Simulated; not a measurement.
**Calculated 69Ga nuclear quadrupole resonance for LiCaGaF₆**

Cell: a Materials Project structure (computed, not necessarily an observed phase).

Space group P-31c (No. 163); a = 5.1702, c = 9.8781 Å, γ = 120.00°.

| site | Wyckoff | site symmetry | x | y | z |
| --- | --- | --- | --- | --- | --- |
| Li | 2c | 3.2 | 0.3333 | 0.6667 | 0.2500 |
| Ca | 2b | -3.. | 0.0000 | 0.0000 | 0.0000 |
| Ga | 2d | 3.2 | 0.6667 | 0.3333 | 0.2500 |
| F | 12i | 1 | 0.9809 | 0.3470 | 0.1403 |

One atom of each set is listed.

The numbers come from a DFT calculation (r2SCAN, plane waves and PAW, scalar-relativistic, 500 eV cutoff, Γ-centred 5×5×2 k-points, Fermi–Dirac smearing 0.02 eV).

69Ga: I = 3/2, Q = 171.0 mb (year-2017 value). Static lattice, zero field.

Problem. Predict the zero-field 69Ga lines of each site.

Solution. For I = 3/2 there is one line, ν = (|C_Q|/2)(1 + η²/3)^½.

| site | atoms | V_zz (10²¹ V/m²) | C_Q (MHz) | η | line frequencies (MHz) |
| --- | --- | --- | --- | --- | --- |
| Ga | 2 | 0.61 | 2.51 | 0.00 | 1.25 |

Problem. And for ⁷¹Ga (I = 3/2, Q = 107.0 mb) on Ga?

Solution. C_Q scales with Q to 1.57 MHz, with lines at 0.784 MHz.

An axis of threefold or higher order runs through Ga, so V_zz lies along it and η is zero.

At this cell the principal stresses reach 5 GPa in size with r2SCAN, which can matter for small gradients. The largest force is 0.4 eV/Å, so the atoms aren't at the calculated equilibrium and relaxing them would move these values.

The run behind this (18 atoms in its input) took 46 s of wall time on one thread of Arm Neoverse V1. Launch command: `dft run input.yaml --threads 1 --pin off --max-ram 2560MiB --backend cpu --events-out ev --progress --plain --runs-dir out`. The host was shared, and the program was a development build.
